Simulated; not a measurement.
Clean, relaxed (010) surface of P, space group Cmce (No. 64) (top face towards +c; atoms held fixed, by place in the list: 1, 2, 3, 4):

```yaml
crystal:
  lattice:
    - [3.32252, 0.00000, 0.00000]
    - [0.00000, 4.16686, 0.00000]
    - [0.00000, 0.00000, 24.26412]
  atoms:
    - { symbol: P, position: [0.50000, 0.92810, 0.35031] }
    - { symbol: P, position: [0.00000, 0.57190, 0.35031] }
    - { symbol: P, position: [0.50000, 0.07190, 0.43968] }
    - { symbol: P, position: [0.00000, 0.42810, 0.43968] }
    - { symbol: P, position: [0.00000, 0.92782, 0.55997] }
    - { symbol: P, position: [0.50000, 0.57218, 0.55997] }
    - { symbol: P, position: [0.00000, 0.07324, 0.64913] }
    - { symbol: P, position: [0.50000, 0.42676, 0.64913] }
```

All numbers below come from DFT PBE+D3(BJ), scalar-relativistic, plane waves, PAW. Cutoff 420 eV; k points 9×7×1 on the computed 8-atom cell (Γ-centred); Gaussian smearing, width 0.10 eV; no spin polarisation. The cell repeats along c with a dipole correction in the vacuum.

O (atom) is adsorbed on the top face, one adsorbate per 13.8 Å², and relaxed from 2 starting sites (fractions of a and b). The adsorption energy is E(slab + adsorbate) − E(slab) − E(free adsorbate, spin-polarised where open-shell). Heights count from the highest slab atom after relaxation. Δp counts per cell along +c. Bonded neighbours lie within 1.25 times the sum of covalent radii (1.35 for H) and, on that scale, within 12 % of the closest. With the adsorbate the cell is lengthened along c to keep the vacuum.

| start | ends at | E_ads (eV) | height (Å) | shortest contact | Δp (e·Å) |
| --- | --- | --- | --- | --- | --- |
| top (P) at (0.00, 0.07) | (0.00, 0.82), 1 bonded neighbour (P) | -5.00 | 0.70 | O–P 1.52 Å | -0.114 |
| hollow (P-P-P) at (0.50, 0.86), 0.9 Å under the top layer | (0.50, 0.56), 2 bonded neighbours (P), largest slab move 0.6 Å | -4.52 | -1.38 | O–P 1.64 Å | -0.020 |

Among the sites tried, the lowest end comes from the top (P) at (0.00, 0.07) start; other sites may lie lower.

Each end is the local minimum or symmetric point that its start leads to. The slab is only 7.3 Å thick, so the energies aren't converged with thickness.

The adsorbed runs have no spin polarisation, so weakly bound open-shell ends lie too high.

Wall times, where recorded: PBE+D3(BJ) cell relaxation (4 atoms), 1.7 min; PBE+D3(BJ) single point, 5.9 min; PBE+D3(BJ) relaxation (3 runs, 8 to 9 atoms), 1.7 to 12 min each. They ran on one thread of various Arm Neoverse and Intel Xeon processors (where recorded). Launch command of the longest: `dft run input.yaml --threads 1 --pin off --max-ram 2560MiB --backend cpu --events-out ev --progress --plain --runs-dir out`. The times give a sense of scale, and aren't a controlled comparison. Some hosts were shared, so the times are rough. The program was a development build.
